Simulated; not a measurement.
TiAs:

```xyz
8
Lattice="3.6500 0.0000 0.0000 -1.8250 3.1610 0.0000 0.0000 0.0000 12.3000" Properties=species:S:1:pos:R:3 pbc="T T T"
As    1.8250    1.0537    3.0750
As    0.0000    2.1073    9.2250
As    0.0000    0.0000    6.1500
As    0.0000    0.0000    0.0000
Ti    1.8250    1.0537   10.7625
Ti    0.0000    2.1073    4.6125
Ti    1.8250    1.0537    7.6875
Ti    0.0000    2.1073    1.5375
```

Base run:

| Item | Value |
| --- | --- |
| Program | unnamed code |
| Functional | PBEsol |
| Potentials or basis | built-in PAW |
| Cutoff | 420 eV (not typed: the program's choice for these potentials) |
| k mesh | 8 × 8 × 3 |
| Occupations | fermi-dirac, width 0.05 eV |
| Spin | no spin polarisation |

Its results: band gap on the k mesh none (metal or under the smearing width); pressure -5.9 GPa; largest force 0.891 eV/Å.

Task: The run is repeated on the same cell with these changes: hubbard terms from none to Ti d U = 3 eV; hubbard projectors from none to ortho-atomic (the default). What comes out?

Result: Band gap on the k mesh none (metal or under the smearing width); pressure -2.9 GPa; largest force 0.561 eV/Å.

Caveats: the PAW data sets come from PBE, with cores solved anew for the run's functional, which leaves a small shift of forces and pressure; U without spin polarisation on a metal has little footing (some runs); the U is typed as a test and isn't derived for this compound (some runs).

Wall times with 8 atoms in the input: PBEsol+U band structure, 10 s; PBEsol band structure, 12 s. They ran on 4 threads of Arm Neoverse V2. Launch command: `dft run input.yaml --threads 4 --pin off --max-ram 11264MiB --backend cpu --events-out ev --progress --plain --runs-dir out`. The times give a sense of scale, and aren't a controlled comparison. The hosts were shared, and the program was a development build.
